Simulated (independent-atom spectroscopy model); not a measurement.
# KAsO₂: neutron scattering length density

Material: KAsO₂, density 3.362 g/cm³ (from a cell in the Crystallography Open Database). Computed from tabulated neutron scattering lengths and cross sections; absorption goes as the wavelength, and magnetic scattering is left out.

Input settings:

```yaml
task: "neutron"
elements: ["K", "As", "O"]
counts: [1, 1, 2]
density: 3.362   # g/cm^3
wavelength: 0.5   # A
hydrogen: "none present"
```

Wavelength 0.5 Å.

- Scattering length density: 3.03 × 10⁻⁶ Å⁻²
- Critical q: 0.0123 Å⁻¹
- Absorption coefficient: 0.0254 cm⁻¹
- Incoherent coefficient: 0.00458 cm⁻¹
- N × coherent cross section (no crystal structure): 0.216 cm⁻¹
- 1/e length, absorption and incoherent: 333 mm
- X-ray scattering length density at Cu Kα (rₑNΣf₁, Henke): 26.4 × 10⁻⁶ Å⁻²
